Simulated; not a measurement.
Crystal: BeNi.

```xyz
2
Lattice="2.5870 0.0000 0.0000 0.0000 2.5870 0.0000 0.0000 0.0000 2.5870" Properties=species:S:1:pos:R:3 pbc="T T T"
Ni    1.2935    1.2935    1.2935
Be    0.0000    0.0000    0.0000
```

The cell comes from a database or a generator and needn't be the stable form of this composition.

```yaml
Program: an electronic-structure code
Task: relaxation of cell and atoms
Functional: PBE
Potentials_or_basis: all-electron LAPW, scalar-relativistic
Basis_error_allowed: 0.001 eV/atom
k_mesh: 7 × 7 × 7
Occupations: fermi-dirac, width 0.05 eV
Spin: collinear spin, ferromagnetic start
Starting_moments: "[1.0, 0.0] μB"
```

At the start: volume 8.66 Å³/atom.

Task: How do energy, volume and symmetry change on relaxing?

Result: Over 5 steps the energy falls by 4.2 meV/atom and the volume is 8.91 Å³/atom (+2.9 %); space group Pm-3m (No. 221, to 0.05 Å); moment 0.00 μB per cell.

Step by step:
| step | energy change (eV) | largest force (eV/Å) | volume (Å³) |
| --- | --- | --- | --- |
| 1 | 0.0000 | 0.0000 | 17.31 |
| 2 | -0.0060 | 0.0000 | 17.54 |
| 3 | -0.0083 | 0.0000 | 17.80 |
| 4 | -0.0083 | 0.0000 | 17.81 |
| 5 | -0.0083 | 0.0000 | 17.81 |

Final structure:
```cif
data_structure
_symmetry_space_group_name_H-M 'P 1'
_symmetry_Int_Tables_number 1
_cell_length_a 2.6116
_cell_length_b 2.6116
_cell_length_c 2.6116
_cell_angle_alpha 90.000
_cell_angle_beta 90.000
_cell_angle_gamma 90.000
_cell_volume 17.81
loop_
_atom_site_label
_atom_site_type_symbol
_atom_site_fract_x
_atom_site_fract_y
_atom_site_fract_z
_atom_site_occupancy
Ni1 Ni 0.50000 0.50000 0.50000 1
Be1 Be 0.00000 0.00000 0.00000 1
```

Caveat: the k mesh is thin for a metal, which can move the energy by tens of meV per atom; the starting moments weren't kept.

The PBE cell relaxation behind this (2 atoms in its input) took 12 s of wall time on 2 threads of AMD EPYC 7R13 (Zen 3), with a peak memory of 0.37 GiB. Command: `dft run input.yaml --threads 2 --pin off --max-ram 6144MiB --backend cpu --events-out ev --progress --plain --runs-dir out`. The host was shared, so the time is rough. The program was a development build.
